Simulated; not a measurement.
SrTiO3: experiment and calculation

**Measured values to compare with.**

A printed reference work (textbook) reports, for a bulk crystal of SrTiO3: lattice constant a 3.904 Å.

How close the calculation comes is told at the end.

Computed with DFT PBE, scalar-relativistic, plane waves, PAW.

Plane waves to 420 eV, a k mesh through Γ of 8×8×8 on the computed 5-atom cell and Gaussian smearing (0.02 eV); no spin polarisation.

Relaxed structure:

Space group Pm-3m (No. 221). a = 3.936 Å, b = 3.936 Å, c = 3.936 Å, α = 90.00°, β = 90.00°, γ = 90.00°
```
atom  site  symmetry       x       y       z
  Sr    1b      m-3m  0.5000  0.5000  0.5000
  Ti    1a      m-3m  0.0000  0.0000  0.0000
   O    3d    4/mm.m  0.0000  0.0000  0.5000
```

| Quantity | Value |
| --- | --- |
| Space group | Pm-3m (No. 221) |
| Volume per atom | 12.20 Å³ |
| Formation energy from the elements' standard states (uncorrected) | -3.139 eV/atom |
| Kohn–Sham band gap | 1.84 eV, indirect from R to Γ |
| Orbital (Löwdin) character of the top 1 eV of the valence band | O 2p 95 % |
| Orbital (Löwdin) character of the lowest 1 eV of the conduction band | Ti 3d 88 %, O 2p 10 % |
| Electron masses at the edge by direction of the standard setting (m_e; one valley, along these axes only; no spin-orbit coupling) | x: 6.7, 0.40, 0.40; y: 6.7, 0.40, 0.40; z: 6.7, 0.40, 0.40 |
| Hole masses at the edge by direction of the standard setting (m_e; one valley, along these axes only; no spin-orbit coupling) | x: 12, 0.81, 0.81; y: 12, 0.81, 0.81; z: 12, 0.81, 0.81 |
| Bader charge by site (e) | Sr (1 in the cell) 1.60, Ti (1 in the cell) 2.24, O (3 in the cell) -1.28 |

A magnetic start lost its moments in a first run, so spin was left out; other magnetic orders weren't tried.

Measured lattice constant a of SrTiO3: 3.904 Å (a printed reference work (textbook)). This calculation gives 3.936 Å (+0.8 %). The calculation is for 0 K without zero-point motion.

The cell was reached from a generator's guess, though it ends in a space group that the Crystallography Open Database lists for this formula. Kohn–Sham gaps at this level usually fall short of measured ones. Löwdin shares on free-atom orbitals overweight diffuse shells in the empty bands.

Wall-clock times with 5 atoms in the input, where recorded: PBE single point (3 runs), 3.8 to 49 s each; PBE cell relaxation, 12 s. They ran on one thread of Arm Neoverse V1. Launch command: `dft run input.yaml --threads 1 --pin off --max-ram 2560MiB --backend cpu --events-out ev --progress --plain --runs-dir out`. Each time covers all that its run computed. The hosts were shared, so the times are rough. The program was a development build.
